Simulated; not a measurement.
Input and command of a calculation (plane waves; scalar-relativistic PAW potentials unless the input names others):

```yaml
crystal:
  lattice:
    - [4.2461866737, 0.0, 0.0]
    - [-2.1230933368, 3.6773055287, 0.0]
    - [0.0, 0.0, 6.9033548059]
  atoms:
    - { symbol: Li, position: [0.0, 0.0, 0.1526096514] }
    - { symbol: Li, position: [0.0, 0.0, 0.6526096514] }
    - { symbol: Be, position: [0.3333333333, 0.6666666667, 0.007287299] }
    - { symbol: Be, position: [0.6666666667, 0.3333333333, 0.507287299] }
    - { symbol: Sb, position: [0.3333333333, 0.6666666667, 0.3901030496] }
    - { symbol: Sb, position: [0.6666666667, 0.3333333333, 0.8901030496] }
basis:
  ecutwfc: 420
kpoints:
  mp_grid: { grid: [9, 9, 4] }
hamiltonian:
  xc: pbe
scf:
  occupations: { method: gaussian, width: 0.02 }
  max_iter: 100
output:
  forces: true
  eigenvalues: true
  stress: true
relax:
  adjacent_minimum: "off"
  f_tol: 0.01
  max_steps: 30
  cell: { stress_tol: 0.1, fix: [volume] }
magnetization:
  spin_polarized: [1, 2]
```

```bash
dft run input.yaml --threads 1 --pin off --max-ram 2560MiB --backend cpu --events-out ev --progress --plain --runs-dir out
```

Problem. What is wrong with this input?

Solution. The program refuses it, because of a value of the wrong type (magnetization.spin_polarized: not typed → [1, 2]). Without that key it is accepted.

Abridged log:
```
Error: YAML parse error: error: line 32 column 19: expected string scalar
  --> <input>:32:19
   |
30 |   cell: { stress_tol: 0.1, fix: [volume] }
31 | magnetization:
32 |   spin_polarized: [1, 2]
   |                   ^ expected string scalar
```